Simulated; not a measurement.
NiI2:

```xyz
3
Lattice="1.9460 1.1235 6.5447 -1.9460 1.1235 6.5447 0.0000 -2.2470 6.5447" Properties=species:S:1:pos:R:3 pbc="T T T"
I     0.0000    0.0000   14.7255
I     0.0000    0.0000    4.9085
Ni    0.0000    0.0000    0.0000
```

```yaml
Program: an electronic-structure code
Task: relaxation of cell and atoms
Functional: RPBE
Dispersion: D4
Potentials_or_basis: built-in PAW
Cutoff: "420 eV (not typed: the program's choice for these potentials)"
k_mesh: 8 × 8 × 8
Occupations: fermi-dirac, width 0.05 eV
Spin: collinear spin, ferromagnetic start
Starting_moments: "[0.0, 0.0, 1.0] μB"
```

At the start: volume 28.62 Å³/atom.

Question: How do energy, volume and symmetry change on relaxing?

Answer: It ends after 6 steps and the volume is 27.75 Å³/atom (-3.0 %); space group R-3m (No. 166, to 0.05 Å); moment 1.98 μB per cell.

Step by step:
```
step  energy change (eV)  largest force (eV/Å)  volume (Å³)
   1              0.0000                0.7326        85.85
   2             -0.0172                0.7067        86.65
   3             -0.0870                0.0626        84.24
   4             -0.0885                0.0137        83.46
   5             -0.0886                0.0013        83.26
   6             -0.0880                0.0012        83.26
```

Final structure:
```
I Ni
1.0
     1.94041    1.12029    6.38388
    -1.94041    1.12029    6.38388
     0.00000   -2.24059    6.38388
I Ni
2 1
Direct
  0.74610 0.74610 0.74610
  0.25390 0.25390 0.25390
  0.00000 0.00000 0.00000
```

Caveat: the plane-wave basis is chosen anew once the cell has moved, so the energies of steps on either side of that aren't comparable; the PAW data sets come from PBE, with cores solved anew for the run's functional, which leaves a small shift of forces and pressure.

Time and hardware: the RPBE+D4 cell relaxation behind this (3 atoms in its input) needed 2.6 min (wall time) on 2 threads of Intel Xeon at 2.5 GHz (Skylake/Cascade Lake), with a peak memory of 0.6 GiB. Command: `dft run input.yaml --threads 2 --pin off --max-ram 5632MiB --backend cpu --events-out ev --progress --plain --runs-dir out`. The host was shared, and the program was a development build.
